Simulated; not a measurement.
## Two inputs for NbPO5

Cell: a structure deposited in the COD (the cell was measured well above room temperature), taken as it stands.

Space group P4/n:1 (No. 85); a = 6.4038, c = 4.1175 Å.

```
site  Wyckoff  site symmetry       x       y       z
  Nb       2c            4..  0.5000  0.0000  0.7816
   P       2b           -4..  0.5000  0.5000  0.5000
  O5       2c            4..  0.5000  0.0000  0.2058
  O7       8g              1  0.0082  0.1945  0.2866
```

One atom of each set is listed.

Reference run. Computed with an electronic-structure code: DFT, PBE, plane waves and PAW, scalar-relativistic, 420 eV cutoff, Γ-centred 4×4×6 k-points, Fermi–Dirac smearing 0.02 eV.

(1) The input is changed as follows: `kpoints.mp_grid.grid`: [4, 4, 6] → [1, 1, 2]; `scf.occupations.method`: fermi_dirac → gaussian; `scf.occupations.width`: 0.02 → 0.1. What happens to V_zz (10²¹ V/m²) and η?

Results:

(1) 

| site | V_zz reference | η reference | V_zz changed | η changed |
| --- | --- | --- | --- | --- |
| Nb | 1.69 | 0.00 | 2.38 | 0.00 |
| P | 1.23 | 0.00 | 4.21 | 0.00 |
| O5 | -0.58 | 0.00 | -1.88 | 0.00 |
| O7 | 9.65 | 0.02 | 8.10 | 0.09 |

The largest change of V_zz is on P, from 1.23 to 4.21. At these positions the changed run has forces up to 1.5 eV/Å, so its atoms aren't at their own equilibrium. SCF iterations: 8 and 8. In the changed run the k-mesh is coarser than the standard one, so its values aren't converged ones.

On the reference run: The calculated pressure of 8 GPa (PBE) comes partly from the unrelaxed atoms: it is 3.4 GPa once they are relaxed in the same cell. The largest force is 0.6 eV/Å, so the atoms aren't at the calculated equilibrium and relaxing them would move these values. Without spin–orbit coupling (the program notes it for Nb) the gradients can shift by some per cent, and by up to a factor of two, as the program warns.

Cost: 3 timed runs behind this (inputs of 14 atoms) needed 3.7 s to 1.7 min of wall time each, on one thread of Arm Neoverse V2. Launch command: `dft run input.yaml --threads 1 --pin off --max-ram 2560MiB --backend cpu --events-out ev --progress --plain --runs-dir out`. The hosts were shared, and the program was a development build.
